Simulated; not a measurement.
# GaN (F-43m), a vibration from a frozen displacement

These are results of DFT r2SCAN, scalar-relativistic, plane waves, PAW, not measurements. Cutoff 500 eV, Γ-centred 10×10×10 k-points, Gaussian smearing of 0.05 eV. No spin polarisation. Energies are free energies at this smearing, counted from the undisturbed cell; pressure is positive in compression.

Zero of the scan (as given, not relaxed at this level; it stands at -1.2 GPa; this zinc-blende form isn't the usual structure):

```xyz
2
Lattice="0.0000 2.2535 2.2535 2.2535 0.0000 2.2535 2.2535 2.2535 0.0000" Properties=species:S:1:pos:R:3 pbc="T T T"
Ga    0.0000    0.0000    0.0000
N     3.3803    3.3803    3.3803
```

Every N atom is moved by x along the Cartesian unit vector (0.707, 0.707, 0.000); the cell and all other atoms stay fixed. The cell's volume is 22.89 Å³; the moved atoms weigh 14.007 u together and the others 69.723 u. Some rows repeat others by symmetry and weren't run.

```
  x (Å)  ΔE (meV/cell) total force on the moved atoms along the move (eV/Å) pressure (GPa)
-0.3000         607.32                                                4.3255          8.5749
-0.2625         457.51                                                3.6720          6.2018
-0.2250         331.36                                                3.0630          4.1877
-0.1875         227.29                                                2.4927          2.5146
-0.1500         143.99                                                1.9549          1.1674
-0.1125          80.35                                                1.4432          0.1331
-0.0750          35.50                                                0.9512         -0.5983
-0.0375           8.85                                                0.4723         -1.0341
 0.0000           0.00                                                0.0000         -1.1789
 0.0375           8.85                                               -0.4723         -1.0341
 0.0750          35.50                                               -0.9512         -0.5983
 0.1125          80.35                                               -1.4432          0.1331
 0.1500         143.99                                               -1.9549          1.1674
 0.1875         227.29                                               -2.4927          2.5146
 0.2250         331.36                                               -3.0630          4.1877
 0.2625         457.51                                               -3.6720          6.2018
 0.3000         607.32                                               -4.3255          8.5749
```

**Question.** What frequency belongs to this motion?

**Answer.** The force constant is k = −dF/dx = 12.596 eV/Å², from the parabola through x = -0.0375, 0 and 0.0375. In every cell the moved atoms swing against the rest, so the mass is μ = m₁m₂/(m₁ + m₂) = 11.664 u, and ν̃ = 521.5 cm⁻¹ × √(|k|/μ) = 542 cm⁻¹, at this cell's pressure of -1.2 GPa. To first order in x, and within 1 %, the force on every atom lies along the move and, within each of the two groups, in proportion to the atom's mass, so this is itself a mode at the zone centre of this cell, taken without macroscopic field (the transverse frequency in a polar insulator).

**Question.** How far does the harmonic law reach?

**Answer.** At x = -0.300 Å, kx²/2 = 566.82 meV against the computed 607.32 meV (+7.1 %): the well is still close to harmonic there.

**Question.** The pressure changes with x². What does that say about the frequency under compression?

**Answer.** With E = k(V)x²/2, k ∝ V^(−2γ) and x scaling with the cell as V^(1/3), P − P0 = −∂E/∂V = (2γ − 2/3) ΔE/V. At x = 0.0750 Å, V(P − P0) = 22.89 × 0.58059 / 160.2 eV = 82.94 meV and ΔE = 35.50 meV, so γ = 1/3 + V(P − P0)/(2ΔE) = 1.50. This is the Grüneisen parameter of the motion under uniform scaling of the cell: shrinking the cell evenly by 1 % in volume raises the frequency by about 1.50 %.

Run times: 8 of the runs behind this (r2SCAN single point; inputs of 2 atoms) took 3.4 to 11 s of wall time each (median 11 s), on one thread of Intel Xeon Platinum 8488C (Sapphire Rapids). Launch command: `dft run input.yaml --threads 1 --pin off --max-ram 2560MiB --backend cpu --events-out ev --progress --plain --runs-dir out`. The hosts were shared, so the times are rough. The program was a development build.
